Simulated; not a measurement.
EuS:

```
Eu S
1.0
     0.00000    2.97850    2.97850
     2.97850    0.00000    2.97850
     2.97850    2.97850    0.00000
Eu S
1 1
Direct
  0.00000 0.00000 0.00000
  0.50000 0.50000 0.50000
```

```yaml
Program: an electronic-structure code
Task: relaxation of cell and atoms
Functional: LDA
Potentials_or_basis: built-in PAW
Cutoff: "420 eV (not typed: the program's choice for these potentials)"
k_mesh: 8 × 8 × 8
Occupations: fermi-dirac, width 0.05 eV
Spin: collinear spin, ferromagnetic start
Starting_moments: "[7.0, 0.0] μB"
```

At the start: volume 26.42 Å³/atom.

Where does the relaxation end?

It ends after 5 steps and the volume is 22.61 Å³/atom (-14.5 %); space group Fm-3m (No. 225, to 0.05 Å); moment 6.87 μB per cell.

The path:
| step | energy change (eV) | largest force (eV/Å) | volume (Å³) |
| --- | --- | --- | --- |
| 1 | 0.0000 | 0.0000 | 52.85 |
| 2 | -0.2077 | 0.0000 | 45.49 |
| 3 | -0.2082 | 0.0000 | 45.11 |
| 4 | -0.2082 | 0.0000 | 45.21 |
| 5 | -0.2055 | 0.0000 | 45.21 |

Final structure:
```
CELL_PARAMETERS angstrom
0.00000 2.82750 2.82750
2.82750 0.00000 2.82750
2.82750 2.82750 0.00000
ATOMIC_POSITIONS crystal
Eu 0.00000 0.00000 0.00000
S 0.50000 0.50000 0.50000
```

Caveat: the plane-wave basis is chosen anew once the cell has moved, so the energies of steps on either side of that aren't comparable; the volume moved by -14 % from the deposited cell, more than functionals usually miss; a cell with one magnetic atom can't hold antiferromagnetic order, which such compounds often take; without U or exact exchange the f levels are misplaced, which can close gaps and shift moments and volumes; the PAW data sets come from PBE, with cores solved anew for the run's functional, which leaves a small shift of forces and pressure.

The LDA cell relaxation behind this (2 atoms in its input) took 8.8 s (wall time) on 2 threads of Arm Neoverse V2, with a peak memory of 0.35 GiB. Launch command: `dft run input.yaml --threads 2 --pin off --max-ram 5632MiB --backend cpu --events-out ev --progress --plain --runs-dir out`. The host was shared with other jobs. The program was a development build.
